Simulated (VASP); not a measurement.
B2W:

```
W B
1.0
     3.02000    0.00000    0.00000
    -1.51000    2.61540    0.00000
     0.00000    0.00000    3.05000
W B
1 2
Direct
  0.00000 0.00000 0.00000
  0.66667 0.33333 0.50000
  0.33333 0.66667 0.50000
```

- Program: VASP 6.6.1
- Task: relaxation of cell and atoms
- Functional: LDA
- Potentials or basis: VASP PAW LDA potentials, release 64 (W_sv, B)
- Cutoff: 600 eV
- k mesh: 8 × 8 × 8
- Occupations: fermi-dirac, width 0.05 eV
- Spin: no spin polarisation

At the start: pressure 24.3 GPa; volume 8.03 Å³/atom.

Question: Where does the relaxation end?

Answer: Over 9 steps the energy falls by 60.7 meV/atom and the volume is 8.55 Å³/atom (+6.5 %); space group P6/mmm (No. 191, to 0.05 Å).

Step by step:
```csv
step,energy change (eV),largest force (eV/Å),pressure (GPa),volume (Å³)
1,0.0000,0.0000,24.33,24.09
2,0.1570,0.0000,-31.03,28.58
3,-0.1348,0.0000,-2.77,25.78
4,-0.1348,0.0000,-2.33,25.75
5,-0.1699,0.0000,-0.39,25.63
6,-0.1809,0.0000,2.25,25.50
7,-0.1811,0.0000,2.07,25.51
8,-0.1796,0.0000,-3.19,25.91
9,-0.1821,0.0000,-0.05,25.66
```

Final structure:
```
CELL_PARAMETERS angstrom
2.99837 0.00000 0.00000
-1.49919 2.59667 0.00000
0.00000 0.00000 3.29607
ATOMIC_POSITIONS crystal
W 0.00000 0.00000 0.00000
B 0.66667 0.33333 0.50000
B 0.33333 0.66667 0.50000
```

The LDA cell relaxation behind this (3 atoms in its input) took 2.3 min of wall time on one MPI rank of AMD EPYC 7R43 (Zen 3). Command: `mpirun -np 1 vasp_std > vasp.out`. The host was shared with other jobs, which can slow a run.
